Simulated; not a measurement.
A crystal relaxed with r2SCAN+rVV10 in a PAW code has space group Pmc2_1 (No. 26) and a = 4.056 Å, b = 4.341 Å, c = 11.473 Å.

```
atom  site       x       y       z
  Sn    2b  0.5000  0.3770  0.3743
  Xx    2a  0.0000  0.1366  0.6147
   S    2a  0.0000  0.2336  0.8572
   S    2b  0.5000  0.2953  0.1537
```

With r2SCAN the valence top lies at Y and the conduction bottom at Γ–X (0.70 of the way from Γ), 1.02 eV higher; the smallest vertical gap, at Γ–X (0.67 of the way from Γ), is 1.40 eV. HSE06 gives an indirect gap of 1.18 eV, from Y to Γ–X (0.70 of the way from Γ); the least direct gap is 1.58 eV at Γ–X (0.67 of the way from Γ). Meshes: r2SCAN 6×6×2, HSE06 4×4×2.

Task: Which element is Xx?
A. C
B. Ge
C. Pb
D. Si

Result: C. Xx is Pb: SnPbS2 (Pmc2_1) from a database structure. Sn has 3 S at 2.56–2.65 Å; Pb has 6 S at 2.80–3.36 Å; S has 2 Sn at 2.65 Å and 2 Pb at 2.81–3.36 Å; S has 1 Sn at 2.56 Å and 4 Pb at 2.80–3.22 Å.

The values are computed, spin-unpolarised, and not measurements.

Spin-orbit coupling is left out; in compounds of Pb, Bi, Tl or Hg it can lower a gap by up to about 1 eV, split its edges or invert the bands.

Where an edge lies off the special points, it is a point of the mesh or the k point where a search put PBE's edge or least direct gap, reused for the other functionals, whose own edges may lie a little apart.

The meshes of the hybrids are coarse, so their gaps aren't converged to the digits shown.

Timing: 6 timed runs behind this (inputs of 8 atoms) took 20 s to 3.7 min of wall time each (median 2.2 min), on 4 threads of Arm Neoverse V1. For example: r2SCAN single point, 20 s; PBE band structure, 27 s; r2SCAN+rVV10 relaxation, 3.3 min; HSE06 single point, 3.6 min. This isn't a like-for-like benchmark. The hosts were shared, and the program was a development build.
